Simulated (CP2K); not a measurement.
# WC (Qusongite) (P-6m2) in CP2K: reference runs

How does WC (Qusongite) come out in PBE? The cell is run as given and disturbed.

Everything below comes from runs of CP2K 2026.2. Logs are shortened: lines on timing, memory, paths and dates and some standing lists are left out, and cuts for length are marked.

### 1 Starting point

It takes space group P-6m2 (No. 187, hexagonal). The conventional cell has a = 2.907 Å, b = 2.907 Å, c = 2.837 Å, α = 90.00°, β = 90.00°, γ = 120.00°. W (site symmetry -6m2) has 6 C at 2.20 Å as nearest neighbours. C (site symmetry -6m2) has 6 W at 2.20 Å as nearest neighbours.

### 2 Single point, PBE

File wc_scf.inp:

```
&GLOBAL
  PROJECT wc_scf
  RUN_TYPE ENERGY_FORCE
  PRINT_LEVEL LOW
&END GLOBAL
&FORCE_EVAL
  METHOD QS
  STRESS_TENSOR ANALYTICAL
  &DFT
    BASIS_SET_FILE_NAME BASIS_MOLOPT_UZH
    POTENTIAL_FILE_NAME POTENTIAL_UZH
    &MGRID
      CUTOFF 450
      REL_CUTOFF 60
      NGRIDS 4
    &END MGRID
    &QS
      METHOD GPW
      EPS_DEFAULT 1.0E-10
    &END QS
    &KPOINTS
      SCHEME MONKHORST-PACK 10 10 9
      GAMMA_CENTERED T
      SYMMETRY T
      SYMMETRY_BACKEND SPGLIB
    &END KPOINTS
    &SCF
      SCF_GUESS ATOMIC
      EPS_SCF 1.0E-6
      MAX_SCF 100
      ADDED_MOS 13
      CHOLESKY OFF
      EPS_EIGVAL 1.0E-7
      &DIAGONALIZATION ON
        ALGORITHM STANDARD
      &END DIAGONALIZATION
      &MIXING ON
        METHOD BROYDEN_MIXING
        ALPHA 0.4
        BETA 1.5
        NBUFFER 8
      &END MIXING
      &SMEAR ON
        METHOD FERMI_DIRAC
        ELECTRONIC_TEMPERATURE 580.23
      &END SMEAR
    &END SCF
    &XC
      &XC_FUNCTIONAL
        &GGA_X_PBE
        &END GGA_X_PBE
        &GGA_C_PBE
        &END GGA_C_PBE
      &END XC_FUNCTIONAL
    &END XC
    &PRINT
      &KPOINTS ON
      &END KPOINTS
      &MULLIKEN ON
      &END MULLIKEN
      &MO ON
        ENERGIES T
        OCCUPATION_NUMBERS T
        &EACH
          QS_SCF 0
        &END EACH
        ADD_LAST NUMERIC
      &END MO
      &LOWDIN ON
      &END LOWDIN
      &HIRSHFELD ON
        SHAPE_FUNCTION DENSITY
      &END HIRSHFELD
    &END PRINT
  &END DFT
  &SUBSYS
    &CELL
      ABC 2.9065000000 2.9065000000 2.8366000000
      ALPHA_BETA_GAMMA 90.0000000000 90.0000000000 120.0000000000
      PERIODIC XYZ
    &END CELL
    &COORD
      SCALED
      W   0.0000000000 0.0000000000 0.0000000000
      C   0.6666666667 0.3333333333 0.5000000000
    &END COORD
    &KIND W
      BASIS_SET TZVP-MOLOPT-PBE-GTH-q14
      POTENTIAL GTH-PBE-q14
    &END KIND
    &KIND C
      BASIS_SET TZVP-MOLOPT-PBE-GTH-q4
      POTENTIAL GTH-PBE-q4
    &END KIND
    &PRINT
      &ATOMIC_COORDINATES ON
      &END ATOMIC_COORDINATES
      &CELL ON
      &END CELL
    &END PRINT
  &END SUBSYS
  &PRINT
    &FORCES ON
    &END FORCES
    &STRESS_TENSOR ON
    &END STRESS_TENSOR
  &END PRINT
&END FORCE_EVAL
```

Potentials or basis: POTENTIAL_UZH W GTH-PBE-q14, C GTH-PBE-q4; TZVP-MOLOPT-PBE-GTH basis.

Command:

```sh
> OMP_NUM_THREADS=1 cp2k.psmp -i wc_scf.inp -o wc_scf.out
```

wc_scf.out:

```text

 CP2K| version string:                                       CP2K version 2026.2
 CP2K| Input file name                                                wc_scf.inp

 GLOBAL| Force Environment number                                              1
 GLOBAL| Basis set file name                                    BASIS_MOLOPT_UZH
 GLOBAL| Potential file name                                       POTENTIAL_UZH
 GLOBAL| MM Potential file name                                     MM_POTENTIAL
 GLOBAL| Coordinate file name                                      __STD_INPUT__
 GLOBAL| Method name                                                        CP2K
 GLOBAL| Project name                                                     wc_scf
 GLOBAL| Run type                                                   ENERGY_FORCE
 GLOBAL| FFT library                                                       FFTW3
[... 8 lines left out ...]
 GLOBAL| CPU model name                                                  UNKNOWN

 CELL| Volume [angstrom^3]:                                            20.752450
 CELL| Vector a [angstrom]:       2.907     0.000     0.000   |a| =     2.906500
 CELL| Vector b [angstrom]:      -1.453     2.517     0.000   |b| =     2.906500
 CELL| Vector c [angstrom]:       0.000     0.000     2.837   |c| =     2.836600
 CELL| Angle (b,c), alpha [degree]:                                    90.000000
 CELL| Angle (a,c), beta  [degree]:                                    90.000000
 CELL| Angle (a,b), gamma [degree]:                                   120.000000
 CELL| Numerically orthorhombic:                                              NO
 CELL| Periodicity                                                           XYZ

 CELL_REF| Volume [angstrom^3]:                                        20.752450
 CELL_REF| Vector a [angstrom     2.907     0.000     0.000   |a| =     2.906500
 CELL_REF| Vector b [angstrom    -1.453     2.517     0.000   |b| =     2.906500
 CELL_REF| Vector c [angstrom     0.000     0.000     2.837   |c| =     2.836600
 CELL_REF| Angle (b,c), alpha [degree]:                                90.000000
 CELL_REF| Angle (a,c), beta  [degree]:                                90.000000
 CELL_REF| Angle (a,b), gamma [degree]:                               120.000000
 CELL_REF| Numerically orthorhombic:                                          NO
 CELL_REF| Periodicity                                                       XYZ
[... 10 lines left out ...]

  Total number of            - Atomic kinds:                                   2
                             - Atoms:                                          2
                             - Shell sets:                                     2
                             - Shells:                                        18
                             - Primitive Cartesian functions:                 11
                             - Cartesian basis functions:                     59
                             - Spherical basis functions:                     52

  Maximum angular momentum of- Orbital basis functions:                        3
                             - Local part of the GTH pseudopotential:          2
                             - Non-local part of the GTH pseudopotential:      4

 MODULE QUICKSTEP: ATOMIC COORDINATES IN ANGSTROM

   Atom Kind Element         X             Y             Z       Z(eff)     Mass
      1    1 W    74      0.000000      0.000000      0.000000  14.0000 183.8400
      2    2 C     6      1.453250      0.839034      1.418300   4.0000  12.0107

 SCF PARAMETERS         Density guess:                                    ATOMIC
[... 9 lines left out ...]
                        --------------------------------------------------------
                        level_shift [a.u.]:                             0.000000
                        added MOs                                        13    0
                        --------------------------------------------------------
                        Mixing method:                            BROYDEN_MIXING
                                                charge density mixing in g-space
                        --------------------------------------------------------
                        Smear method:                                FERMI_DIRAC
                        Electronic temperature [K]:                        580.2
                        Electronic temperature [a.u.]:                  1.84E-03
                        Accuracy threshold:                             1.00E-10
                        --------------------------------------------------------
                        No outer SCF

 *******************************************************************************
                                    Kpoints
 *******************************************************************************
 BRILLOUIN| K-point scheme                                        Monkhorst-Pack
 BRILLOUIN| K-Point grid                                            10   10    9
 BRILLOUIN| Gamma-centered k-point mesh                                     ON
 BRILLOUIN| K-point symmetry accuracy                               0.100000E-05
 BRILLOUIN| K-Point point group symmetrization                                ON
 BRILLOUIN| Symmetry backend                                             SPGLIB
 BRILLOUIN| Symmetry reduction method                                    SPGLIB
 BRILLOUIN| Wavefunction type                                            COMPLEX
 BRILLOUIN| List of Kpoints [2 Pi/Bohr]                                       70
 BRILLOUIN| Number           Weight            X              Y              Z
 BRILLOUIN|     1           0.01333       -0.40000       -0.40000       -0.44444
 BRILLOUIN|     2           0.01333       -0.40000       -0.40000       -0.33333
 BRILLOUIN|     3           0.01333       -0.40000       -0.40000       -0.22222
 BRILLOUIN|     4           0.01333       -0.40000       -0.40000       -0.11111
 BRILLOUIN|     5           0.00667       -0.40000       -0.40000        0.00000
 BRILLOUIN|     6           0.01333       -0.40000       -0.30000       -0.44444
[... 32 lines left out ...]
 BRILLOUIN|    39           0.01333       -0.30000        0.00000       -0.11111
 BRILLOUIN|    40           0.00667       -0.30000        0.00000        0.00000
 [... further k-points ...]
 *******************************************************************************

 Extrapolation method: initial_guess

 Number of electrons:                                                         18
 Number of occupied orbitals:                                                  9
 Number of molecular orbitals:                                                22

 Number of orbital functions:                                                 52
 Number of independent orbital functions:                                     52

 SCF WAVEFUNCTION OPTIMIZATION

  Step     Update method      Time    Convergence         Total energy    Change
  ------------------------------------------------------------------------------
     1 NoMix/Diag. 0.40E+00    8.4     1.94632453       -74.6099408366 -7.46E+01
     2 Broy./Diag. 0.40E+00    7.1     0.17516868       -74.3745668730  2.35E-01
     3 Broy./Diag. 0.40E+00    7.1     0.12698119       -74.1787983688  1.96E-01
     4 Broy./Diag. 0.40E+00    7.2     0.00736984       -73.9280949213  2.51E-01
     5 Broy./Diag. 0.40E+00    7.1     0.00858870       -73.8749618043  5.31E-02
     6 Broy./Diag. 0.40E+00    7.1     0.00161664       -73.8576765635  1.73E-02
     7 Broy./Diag. 0.40E+00    7.2     0.00060876       -73.8611591501 -3.48E-03
     8 Broy./Diag. 0.40E+00    7.2     0.00020911       -73.8611457303  1.34E-05
     9 Broy./Diag. 0.40E+00    7.2     0.00008853       -73.8615060260 -3.60E-04
    10 Broy./Diag. 0.40E+00    7.1     0.00001730       -73.8614225300  8.35E-05
    11 Broy./Diag. 0.40E+00    6.9     0.00000183       -73.8614401357 -1.76E-05
    12 Broy./Diag. 0.40E+00    7.0     0.00000342       -73.8614513805 -1.12E-05
    13 Broy./Diag. 0.40E+00    7.0     0.00000013       -73.8614571282 -5.75E-06

  *** SCF run converged in    13 steps ***

  Electronic density on regular grids:        -17.9999999997        0.0000000003
  Core density on regular grids:               17.9999999983       -0.0000000017
  Total charge density on r-space grids:       -0.0000000014
  Total charge density g-space grids:          -0.0000000014

  Overlap energy of the core charge distribution:               0.00000000617036
  Self energy of the core charge distribution:               -115.65954121171283
  Core Hamiltonian energy:                                     26.31339485271523
  Hartree energy:                                              24.97459435357647
  Exchange-correlation energy:                                 -9.48983285123840
  Electronic entropic energy:                                  -0.00007227773432
  Fermi energy:                                                 0.55389376061496

  Total energy:                                               -73.86145712822277
  Total energy (extrapolated to T->0):                        -73.86142098935561

 MO| EIGENVALUES AND OCCUPATION NUMBERS FOR K POINT 1
 MO|
 MO|  Index      Eigenvalue [a.u.]        Eigenvalue [eV]             Occupation
 MO|      1              -2.154908             -58.638019               2.000000
 MO|      2              -0.867873             -23.616016               2.000000
 MO|      3              -0.866489             -23.578354               2.000000
 MO|      4              -0.854287             -23.246333               2.000000
 MO|      5               0.146991               3.999827               2.000000
 MO|      6               0.310610               8.452127               2.000000
[... 14 lines left out ...]
 MO|     21               1.745178              47.488696               0.000000
 MO|     22               1.754078              47.730899               0.000000
 MO| Sum:                                                              17.999965
 MO| E(Fermi):            0.553894 a.u.         15.072216 eV
[... 341 lines left out ...]
 MO|      2              -0.871826             -23.723598               2.000000
 MO|      3              -0.852171             -23.188750               2.000000
 MO|      4              -0.846950             -23.046677               2.000000
 MO|      5               0.149048               4.055806               2.000000
 MO|      6               0.300622               8.180333               2.000000
[... 14 lines left out ...]
 MO|     21               1.625160              44.222845               0.000000
 MO|     22               1.778147              48.385834               0.000000
 MO| Sum:                                                              18.000000
 MO| E(Fermi):            0.553894 a.u.         15.072216 eV

 [... the levels of further k-points ...]

 !-----------------------------------------------------------------------------!
                     Mulliken Population Analysis

 #  Atom  Element  Kind  Atomic population                           Net charge
       1     W        1         14.018109                             -0.018109
       2     C        2          3.981891                              0.018109
 # Total charge                             18.000000                 -0.000000

 !-----------------------------------------------------------------------------!

 !-----------------------------------------------------------------------------!
                           Hirshfeld Charges

  #Atom  Element  Kind  Ref Charge     Population                    Net charge
      1       W      1      14.000         13.755                         0.245
      2       C      2       4.000          4.245                        -0.245

  Total Charge                                                           -0.000
 !-----------------------------------------------------------------------------!

 LOWDIN POPULATION ANALYSIS

 #  Atom  Element  Kind  Atomic population                           Net charge
       1     W        1         14.381228                             -0.381228
       2     C        2          3.618772                              0.381228
 # Total charge                             18.000000                 -0.000000

 ENERGY| Total FORCE_EVAL ( QS ) energy [hartree]            -73.861456699689157

 FORCES| Atomic forces [hartree/bohr]
 FORCES|   Atom     x               y               z               |f|
 FORCES|      1 -3.50920923E-09  7.37446962E-08  3.74285805E-14   7.38281435E-08
 FORCES|      2  9.39714457E-09 -7.71417586E-08 -2.43343407E-16   7.77120148E-08
 FORCES| Sum     5.88793534E-09 -3.39706234E-09  3.71852371E-14
 FORCES| Total atomic force                                       6.79763305E-09

 STRESS| Analytical stress tensor [bar]
 STRESS|                        x                   y                   z
 STRESS|      x        2.95944343026E+04  -6.52651105862E-02   3.21294559515E-09
 STRESS|      y       -6.52651105862E-02   2.95958948754E+04  -6.33300384671E-09
 STRESS|      z        3.21294559515E-09  -6.33300384671E-09   2.14733841453E+04
 STRESS| 1/3 Trace                                             2.68879044411E+04
 STRESS| Determinant                                           1.88079738511E+13

 STRESS| Eigenvectors and eigenvalues of the analytical stress tensor [bar]
 STRESS|                        1                   2                   3
 STRESS| Eigenvalues   2.14733841453E+04   2.95944313920E+04   2.95958977859E+04
 STRESS|      x          -0.000000000000      0.999007091142     -0.044551451704
 STRESS|      y           0.000000000001      0.044551451704      0.999007091142
 STRESS|      z           1.000000000000      0.000000000000     -0.000000000001
```

It took 1.9 min on 1 thread of Arm Neoverse V1, shared host; peak memory 0.33 GiB.

Results:

- Free energy: -2009.8725 eV
- Pressure: 2.7 GPa
- Band gap on the k mesh: none (metal or under the smearing width)
- Mulliken charges: W -0.02; C +0.02 e
- Hirshfeld charges: W +0.24; C -0.24 e

Caveat: Mulliken charges move with the basis; the basis of atomic orbitals isn't converged, which shifts pressures, moduli and gaps. Spin-orbit coupling is left out, which matters for the levels of W.

[end of part 1 of 2]
